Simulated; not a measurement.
# InSb (F-43m): a single-point run

Aim: a sound single-point run of InSb (F-43m). The structure is shown as the input types it.

Method: DFT PBE, scalar-relativistic, plane waves, PAW.

3 further runs of the same task are left out: 1 that didn't finish, 2 set aside as unsound or not needed. Runs told in other sessions of the task aren't counted.

**Experimental background.**

InSb, zinc-blende phase: phonons, dielectric constant, electron masses and a core level

Raman scattering from bulk crystals puts the zone-centre TO mode at 180 cm⁻¹ [1] and, at room temperature in (110) backscattering, at 179.6 cm⁻¹ [2]. The LO mode lies at 190.0 cm⁻¹ in (001) backscattering [2]. A buffer layer beneath an α-Sn film gives 187 cm⁻¹ for LO [3], but this is a weak shoulder on the α-Sn peak, so the bulk line is the better reference. Thermal expansion and anharmonicity leave the room-temperature frequencies a few cm⁻¹ below those of a static harmonic lattice.

THz reflectivity of a nominally undoped bulk crystal, fitted with a Drude–Lorentz model, gives TO at 5.3 THz, LO at 5.7 THz and ε∞ = 15.8 [6]. The fitted phonon damping of 0.6 THz exceeds the LO–TO splitting [6], so the Raman lines are a sharper test of the splitting.

THz-pump, THz-probe absorption in nominally undoped InSb shows a peak at 1.2 THz after intense THz excitation, seen at 80 K [4]; a later paper describes the same feature [5] and should not be counted as independent confirmation. It is tentatively assigned to a two-phonon difference process, LO minus LA at the zone boundary [4, 5], and is not a single-phonon frequency.

Cyclotron resonance gives a band-edge electron mass of 0.013 mₑ in earlier microwave work quoted in [8]. Photoexcited electrons in a 6.5 μm layer on GaAs give about 0.0149 mₑ at 4 K, which the authors find consistent with the earlier result within experimental error [8]. In a doped 30 nm quantum well the mass is 0.025 mₑ at 4.2 K [7].

Magnetotransport in another doped 30 nm well gives 0.022 ± 0.002 mₑ [9]. Confinement and the strongly nonparabolic conduction band raise both well masses above the bulk band-edge value.

X-ray photoemission places the In 3d level (presumably the 3d5/2 component) of an InSb(100) substrate under an oxide film at 444.0 eV [10].

Sources

[1] "Mapping of Electronic Band Gap along the Axis of Single InAs/InSbxAs1-x Heterostructured Nanowire" (2016, arXiv:1607.06570)
[2] "Raman study of lattice vibrations in type II superlattice InAs/InAs1-xSbx" (2017, arXiv:1704.04770)
[3] "Controlling structural phases of Sn through lattice engineering" (2024, arXiv:2407.17609)
[4] "Impact ionization in InSb probed by THz-pump THz-probe spectroscopy" (2008, arXiv:0812.4754)
[5] "THz-pump -- THz-probe spectroscopy of semiconductors at high field strengths" (2009, arXiv:0904.2516)
[6] "2D THz spectroscopic investigation of ballistic conduction-band electron dynamics in InSb" (2019, arXiv:1901.00691)
[7] "Cyclotron-resonance-assisted photon drag effect in InSb/InAlSb quantum wells excited by terahertz radiation" (2013, arXiv:1312.0726)
[8] "Hot electron cooling in InSb probed by ultrafast time-resolved terahertz cyclotron resonance" (2021, arXiv:2109.05241)
[9] "Ballistic superconductivity and tunable π–junctions in InSb quantum wells" (2019, doi:10.1038/s41467-019-11742-4)
[10] "Electrical properties and thermal stability in stack structure of HfO2/Al2O3/InSb by atomic layer deposition" (2017, doi:10.1038/s41598-017-09623-1)

The values used for the comparison:

From “Electronic Structure and Epitaxy of CdTe Shells on InSb Nanowires”, 2021, arxiv:2111.05126, for a bulk crystal of InSb: band gap 0.24 eV.

The runs below are set against these values where they give the same quantity.

### Step 1. The structure to begin with

Symmetry: F-43m, No. 216, cubic system. Conventional cell: a = 6.635 Å, b = 6.635 Å, c = 6.635 Å, α = 90.00°, β = 90.00°, γ = 90.00°. In (site symmetry -43m) has 4 Sb at 2.87 Å in its first shell of neighbours. Around Sb (site symmetry -43m) lie 4 In at 2.87 Å.

As a file:

```cif
data_structure
_symmetry_space_group_name_H-M 'P 1'
_symmetry_Int_Tables_number 1
_cell_length_a 4.6913
_cell_length_b 4.6913
_cell_length_c 4.6913
_cell_angle_alpha 60.000
_cell_angle_beta 60.000
_cell_angle_gamma 60.000
_cell_volume 73.01
loop_
_atom_site_label
_atom_site_type_symbol
_atom_site_fract_x
_atom_site_fract_y
_atom_site_fract_z
_atom_site_occupancy
In1 In 0.00000 0.00000 0.00000 1
Sb1 Sb 0.75000 0.75000 0.75000 1
```

### Step 2. The run

Input file input.yaml:

```yaml
crystal:
  lattice:
    - [0.0, 3.3172599326, 3.3172599326]
    - [3.3172599326, 0.0, 3.3172599326]
    - [3.3172599326, 3.3172599326, 0.0]
  atoms:
    - { symbol: In, position: [0.0, 0.0, 0.0] }
    - { symbol: Sb, position: [0.75, 0.75, 0.75] }
basis:
  ecutwfc: 420
  ecutrho_ratio: 1
kpoints:
  mp_grid: { grid: [10, 10, 10] }
hamiltonian:
  xc: pbe
scf:
  occupations: { method: gaussian, width: 0.05 }
  max_iter: 80
output:
  forces: true
  stress: true
```

Started as:

```bash
$ dft run input.yaml --threads 4 --pin off --max-ram 7168MiB --backend cpu --events-out ev --progress --plain --runs-dir out
```

The log of the run:

```text
Warning: basis.ecutrho_ratio = 1 (ecutrho = 420 eV) is below the records' recommended 1680 eV
settings of this run that can trade accuracy for cost: basis.ecutrho_ratio < 4. Do not mix this run's numbers with those of runs without the same settings; the input reference describes each key
Warning: RAYON_NUM_THREADS=4 ignored (pool sized by the plan → 4); use --threads N
Engine: dft, aarch64-unknown-linux-gnu
Pseudopotentials: kind: paw
Pseudopotential: In, paw, valence charge 13, recommended cutoff 420 eV (normal), In.paw
Pseudopotential: Sb, paw, valence charge 15, recommended cutoff 420 eV (normal), Sb.paw
Functional definition: PBE
  parameter kappa = 0.804
  parameter beta = 0.06672455060314922
  exchange = pbe_x(kappa = kappa, mu = beta*pi^2/3)
  correlation = pbe_c(beta = beta)
Crystal: 2 atoms, lattice volume = 73.008 Å³
Basis set: ecut = 420 eV, 1411 PW (Γ), exchange–correlation on 48×48×48 points (8 copies of the dense FFT grid, shifted against one another)
Bands: 18, of which v1, the nominal top of the filled ones, is band 14 counted from 1 (13 counted from 0)
Symmetry: 24 space group operations
Space group: F-43m (ITA 216), of the structure as read, at distance tolerance 4.2e-5 Å
k-points: 47 of 1000 (time reversal used)
Non-local potential: In, projectors of the file, l = 0: 2, l = 1: 2, l = 2: 2, l = 3: 2
Non-local potential: Sb, projectors of the file, l = 0: 2, l = 1: 2, l = 2: 2, l = 3: 2
PAW form: soft (Blöchl's): semilocal exchange-correlation on the pseudo side does not see the compensation charge
PAW one-centre angular grid: In, 590 points (default); XC on 64 Gauss nodes
PAW one-centre angular grid: Sb, 590 points (default); XC on 64 Gauss nodes
Initial density: superposition of atomic densities (neutral atoms: chi_scale 0, normalization atom), corrected by the library's trained network
Initial wavefunctions: pseudopotential atomic-orbital guess
Functional: x = pbe(κ = 0.804, μ = 0.2195149727645171), c = pbe(β = 0.06672455060314922)
SCF iter   1: F=—  HF=-12082.718651 eV  |F-HF|=—  |Δ(HF+E_count)|=         —  Δρ=1.71e-3  dr2=4.31e-3  ethr=1.77e-3  ⟨swp⟩=6.2  Hψ=4467  notcnv=0
preconditioner: auto → none  [insulator: Δε(μ)=0.394 eV  Ē_g=13.782 eV  σ=0.050 eV  W_gap=0.67  n_scr=14 (ndim 8)  ℏωp=18.4 eV  f_vac=0.125  D(μ)=0.06/eV (n_scr^D=0)  ε∞_Penn≈2.8]
SCF iter   2: F=—  HF=-12082.716317 eV  |F-HF|=—  |Δ(HF+E_count)|=   2.33e-3  Δρ=9.42e-4  dr2=5.04e-4  ethr=1.54e-5  ⟨swp⟩=2.0  Hψ=1824  notcnv=0
SCF iter   3: F=—  HF=-12082.716459 eV  |F-HF|=—  |Δ(HF+E_count)|=   1.42e-4  Δρ=3.47e-4  dr2=6.66e-5  ethr=1.80e-6  ⟨swp⟩=2.0  Hψ=1267  notcnv=0
SCF iter   4: F=—  HF=-12082.716294 eV  |F-HF|=—  |Δ(HF+E_count)|=   1.65e-4  Δρ=1.05e-4  dr2=4.35e-6  ethr=2.38e-7  ⟨swp⟩=3.0  Hψ=1504  notcnv=0
SCF iter   5: F=—  HF=-12082.716305 eV  |F-HF|=—  |Δ(HF+E_count)|=   1.03e-5  Δρ=3.13e-5  dr2=5.96e-7  ethr=1.55e-8  ⟨swp⟩=2.0  Hψ=1505  notcnv=0
SCF iter   6: F=-12082.716305 eV  HF=-12082.716305 eV  |F-HF|=1.21e-8  |Δ(HF+E_count)|=   1.33e-7  Δρ=7.45e-6  dr2=3.19e-8  ethr=3.57e-10  ⟨swp⟩=5.0  Hψ=3336  notcnv=0
SCF 1 converged in 6 iterations: F = -12082.716305 eV  dr2 = 3.19e-8
SCF converged after 6 iterations
Free energy (F): -12082.716305 eV
Harris-Foulkes:  -12082.716305 eV  (|F-HF|=1.21e-8)
Internal energy: -12082.716227 eV  (E = F + TS)
E sigma→0 (E₀):  -12082.716266 eV
Entropy (-TS):   -0.000077 eV (-0.039 meV/atom)
Fermi energy:    6.543918 eV
--- Per-component energies (eV) ---
  E_band       = -281.199682
  E_kinetic    = 449.763875
  E_local      = -3289.433817  (includes V_loc(G=0)·N_el)
  E_nonlocal   = 729.121806
  E_hartree    = 1411.744484
  E_xc         = -353.294853
  E_vxc        = -194.905855  (∫ρ·V_xc dr)
  E_paw        = -8730.881337  (= ΣΔE_a)
  E_vpaw       = -799.267865  (= ΣTr[D̂ρ^β])
  E_aug_tail   = 0.022693  (compensation charges beyond the density's cutoff)
  E_ewald      = -2299.759078
  E_smearing   = -0.000077  (= −TS)
  E_closure    = 0.000000  (closes the sum)
  Σ components = -12082.716305   (vs F -12082.716305, Δ=0.00e0)
--- Forces (eV/Å), atoms counted from 1 ---
  atom   1  In    -0.00000000    -0.00000000    -0.00000000
  atom   2  Sb     0.00000000    -0.00000000    -0.00000000
  max |Σ_I F_I| component: 6.48e-17 eV/Å
--- Stress (GPa, compression-positive) ---
       -0.016190      -0.000000      -0.000000
        0.000000      -0.016190       0.000000
       -0.000000       0.000000      -0.016190
  P = ⅓ Tr σ = -0.0162 GPa (-0.162 kbar)
settings of this run that can trade accuracy for cost: basis.ecutrho_ratio < 4. Do not mix this run's numbers with those of runs without the same settings; the input reference describes each key
```

It took 1.3 s on 4 threads of Arm Neoverse V2, shared host; peak memory 0.39 GiB.

### Step 3. Checking the result

The run converged and reported no error, with warnings (cutoff below recommended). Its log warns: «basis.ecutrho_ratio = 1 (ecutrho = 420 eV) is below the records' recommended 1680 eV»

In the input, basis.ecutrho_ratio is 1. The density cutoff must be at least four times the energy cutoff of the waves.

The test: set basis.ecutrho_ratio to 4.

### Step 4. Second run, to compare

Other changes include scf.max_iter, output requests.

input.yaml: that of step 2 with these lines changed.

```diff
@@ -10,3 +10,3 @@
   ecutwfc: 420
-  ecutrho_ratio: 1
+  ecutrho_ratio: 4
 kpoints:
@@ -17,3 +17,2 @@
   occupations: { method: gaussian, width: 0.05 }
-  max_iter: 80
 output:
@@ -21 +20,2 @@
   stress: true
+  eigenvalues: true
```

Started as:

```bash
$ dft run input.yaml --threads 4 --pin off --max-ram 7168MiB --backend cpu --events-out ev --progress --plain --runs-dir out
```

The main lines of its log:

```text
[...]
Basis set: ecut = 420 eV, 1411 PW (Γ), exchange–correlation on 64×64×64 points (8 copies of the dense FFT grid, shifted against one another)
[...]
k-points: 47 of 1000 (time reversal used)
[...]
SCF iter   1: F=—  HF=-12082.589454 eV  |F-HF|=—  |Δ(HF+E_count)|=         —  Δρ=1.64e-3  dr2=4.90e-3  ethr=1.77e-3  ⟨swp⟩=6.2  Hψ=4445  notcnv=0
preconditioner: auto → none  [insulator: Δε(μ)=0.403 eV  Ē_g=13.770 eV  σ=0.050 eV  W_gap=0.67  n_scr=14 (ndim 8)  ℏωp=18.4 eV  f_vac=0.127  D(μ)=0.06/eV (n_scr^D=0)  ε∞_Penn≈2.8]
SCF iter   2: F=—  HF=-12082.586862 eV  |F-HF|=—  |Δ(HF+E_count)|=   2.59e-3  Δρ=7.65e-4  dr2=5.31e-4  ethr=1.75e-5  ⟨swp⟩=2.0  Hψ=1832  notcnv=0
[...]
SCF iter   5: F=—  HF=-12082.587039 eV  |F-HF|=—  |Δ(HF+E_count)|=   1.61e-5  Δρ=3.35e-5  dr2=5.31e-7  ethr=1.76e-8  ⟨swp⟩=2.0  Hψ=1270  notcnv=0
SCF iter   6: F=-12082.587038 eV  HF=-12082.587038 eV  |F-HF|=5.32e-8  |Δ(HF+E_count)|=   2.28e-7  Δρ=1.46e-5  dr2=9.84e-8  ethr=3.57e-10  ⟨swp⟩=6.4  Hψ=3831  notcnv=0
[...]
SCF converged after 6 iterations
Free energy (F): -12082.587038 eV
[...]
E sigma→0 (E₀):  -12082.587000 eV
[...]
Fermi energy:    6.524709 eV
[...]
  P = ⅓ Tr σ = 0.0097 GPa (0.097 kbar)
[...]
```

Wall time 1.7 s (4 threads of Arm Neoverse V2, shared host); peak memory 0.41 GiB.

| run | ending | energy change | pressure (GPa) | gap (eV) | force (eV/Å) | cycles | time |
| --- | --- | --- | --- | --- | --- | --- | --- |
| first try | converged | -64.6 meV/atom | 0.0 | 0.00 | 0.00 | 6 | 1.3 s |
| second try | converged | 0 | 0.0 | 0.00 | 0.00 | 6 | 1.7 s |

### Step 5. Outcome

| quantity | value |
| --- | --- |
| first try | converged, 6 SCF cycles |
| fault in the input | density grid too coarse |
| second try | converged, 6 SCF cycles |
| energy (zero set by the potentials) | -12082.5870 eV |
| pressure | 0.01 GPa |
| gap on the mesh | none (metal on this mesh) |
| largest force | 0.000 eV/Å |

What this shows: Both runs converge, but the first lies -64.6 meV/atom from the second. The second, on usual settings, is the one to trust of the two, though its own convergence isn't tested here. The compound has a measured gap of 0.24 eV (quoted in “Electronic Structure and Epitaxy of CdTe Shells on InSb Nanowires”, 2021, arxiv:2111.05126); a metallic result here is the functional's error, not the solid's nature.
